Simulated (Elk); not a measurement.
# Co: eigenvalues along the path

```
Co
1.0
    -1.40232    1.40232    1.40232
     1.40232   -1.40232    1.40232
     1.40232    1.40232   -1.40232
Co
1
Direct
  0.00000 0.00000 0.00000
```

Structure from Materials Project entry mp-2647057 (possibly hypothetical), not relaxed further.

Runs of this kind can end on a higher state of the open shell or of the magnetic order, so this needn't be the ground state of the method.

Theory: Elk 11.2.3 with local patches, DFT, PBE, all-electron APW+lo, Dirac cores, scalar-relativistic bands.

Settings: a Γ-centred 16×16×16 k mesh, Fermi–Dirac smearing of 0.0544 eV, R·Kmax = 8 on the mean sphere radius, lmax = 10, spin-polarised from start moments Co up, ending with a cell moment of 1.75 μB; no run of a second program bears this one out, and levels, gaps and moments can depend on Elk's basis and start.

Path points, in fractions of the reciprocal vectors: Γ (0.000, 0.000, 0.000), H (0.500, -0.500, 0.500), N (0.000, 0.000, 0.500), P (0.250, 0.250, 0.250). Levels in eV from the Fermi level, spin up; bands 4 to 12, counted from the lowest band of the run. The gap is zero.

```
# k(1/Å) point b4 b5 b6 b7 b8 b9 b10 b11 b12
0.000 Γ -9.32 -3.06 -3.06 -3.06 -1.96 -1.96 26.30 26.30 26.30
0.320 - -8.90 -3.05 -3.05 -2.95 -2.12 -1.89 23.51 25.04 25.04
0.640 - -7.71 -3.01 -3.01 -2.66 -2.60 -1.70 20.36 21.69 21.70
0.960 - -6.10 -3.30 -2.82 -2.82 -2.22 -1.26 18.06 18.12 18.12
1.280 - -4.98 -4.07 -2.41 -2.41 -1.72 0.16 14.84 14.84 16.53
1.600 - -4.93 -4.76 -1.79 -1.79 -1.27 3.07 12.05 12.05 15.59
1.920 - -5.25 -5.24 -1.15 -1.14 -0.96 6.78 10.06 10.07 15.10
2.240 H -5.40 -5.40 -0.85 -0.84 -0.84 9.31 9.31 9.31 14.95
2.557 - -5.25 -5.24 -1.27 -1.15 -0.82 7.90 8.49 10.04 15.55
2.874 - -4.92 -4.73 -2.20 -1.85 -0.76 5.50 7.32 11.93 16.35
3.191 - -4.91 -3.89 -3.15 -2.25 -0.69 3.15 6.62 14.51 17.13
3.508 - -5.31 -3.81 -2.75 -2.06 -0.62 1.06 6.33 17.49 18.01
3.824 N -5.53 -4.05 -1.90 -1.79 -0.60 -0.22 6.25 18.51 19.79
4.141 - -5.60 -3.96 -2.04 -1.82 -1.50 -0.88 8.45 19.02 20.47
4.458 - -6.30 -3.72 -3.04 -2.03 -1.87 -1.55 12.76 20.48 22.35
4.775 - -7.76 -3.41 -3.16 -2.30 -2.13 -1.92 17.77 22.70 24.43
5.092 - -8.91 -3.16 -3.07 -2.85 -2.05 -1.95 22.92 25.17 25.55
5.409 Γ -9.32 -3.06 -3.06 -3.06 -1.96 -1.96 26.30 26.30 26.30
5.732 - -8.89 -3.13 -3.13 -2.81 -2.00 -2.00 23.51 23.51 26.72
6.055 - -7.68 -3.40 -3.40 -2.08 -2.02 -2.01 19.38 19.38 22.23
6.379 - -5.99 -3.76 -3.76 -1.94 -1.94 -0.87 15.63 15.64 17.61
6.702 - -4.44 -4.02 -4.01 -1.84 -1.84 1.06 12.45 12.45 13.81
7.025 - -4.06 -4.06 -3.76 -1.78 -1.78 4.05 9.83 9.83 11.15
7.349 P -3.92 -3.92 -3.92 -1.76 -1.76 7.80 7.80 7.80 9.90
7.672 - -4.31 -3.75 -3.75 -1.76 -1.76 6.45 6.45 8.62 13.22
7.995 - -4.34 -3.81 -3.81 -1.68 -1.68 5.91 5.91 8.48 18.64
8.319 - -4.22 -4.22 -3.74 -1.46 -1.46 6.21 6.21 8.56 23.94
8.642 - -4.78 -4.78 -2.61 -1.18 -1.18 7.18 7.18 8.81 19.64
8.965 - -5.23 -5.23 -1.40 -0.94 -0.94 8.50 8.50 9.13 16.39
9.289 H -5.40 -5.40 -0.85 -0.84 -0.84 9.31 9.31 9.31 14.95
11.229 P -3.92 -3.92 -3.92 -1.76 -1.76 7.80 7.80 7.80 9.90
11.509 - -4.19 -4.10 -3.50 -1.78 -1.76 5.36 7.16 10.48 11.39
11.789 - -4.79 -4.12 -2.79 -1.82 -1.78 3.17 6.57 13.39 14.29
12.069 - -5.33 -4.07 -1.87 -1.79 -1.76 1.25 6.32 16.44 17.65
12.349 N -5.53 -4.05 -1.90 -1.79 -0.60 -0.22 6.25 18.51 19.79
```

Run time: the Elk run behind this took 2.5 min of wall time on one thread (processor not recorded).
